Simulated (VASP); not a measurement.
Runs of VASP 6.6.1 on TiS3. Symmetry: P2_1/m, No. 11, monoclinic system. The conventional cell has a = 4.948 Å, b = 3.379 Å, c = 8.748 Å, α = 90.00°, β = 97.62°, γ = 90.00°. Around Ti (site symmetry m) lie 8 S at 2.44 to 2.64 Å. S (site symmetry m) is surrounded by 1 S at 2.12 Å. Around S (site symmetry m) lie 4 Ti at 2.44 to 2.64 Å. S (site symmetry m) has 1 S at 2.12 Å as nearest neighbours. 

| cell | target pressure | gap on the mesh (eV) | pressure (GPa) | largest force (eV/Å) |
| --- | --- | --- | --- | --- |
| relaxed | - | (a) | 0.0 | 0.01 |
| relaxed to 2 GPa | 2 GPa | 0.08 | 2.0 | 0.01 |
| relaxed to 20 GPa | 20 GPa | none | 20.0 | 0.01 |
| relaxed to 5 GPa | 5 GPa | none | 5.0 | 0.01 |
| relaxed to 10 GPa | 10 GPa | none | 10.0 | 0.01 |

Alike in all rows: task relaxation of cell and atoms; level PBEsol; potentials or basis VASP PAW PBE potentials, release 64 (Ti_sv, S); no spin polarisation; k mesh 5 × 6 × 3; cutoff (eV) 600; smearing fermi-dirac 0.05 eV.

Q: Fill in the values left out.

A: (a) 0.19.

Caveats: the PAW data sets were made with another functional, which shifts forces and pressure a little; this functional lacks dispersion, which binds the layers, so the pressure and a relaxed spacing across them are unreliable; the cell is relaxed towards a set pressure, so the enthalpy falls and the energy may rise (some runs); an odd mesh through Γ misses points on the zone boundary, where band edges often lie (some runs).

A gap of «none» marks a metal or a gap under the smearing width.

Timing: 5 timed runs behind this (PBEsol cell relaxation; inputs of 8 atoms) needed 19 to 38 min of wall time each (median 32 min), on one MPI rank of Intel Xeon 6975P-C (Granite Rapids). Launch command: `mpirun -np 1 vasp_std > vasp.out`. The hosts were shared, so the times are rough.
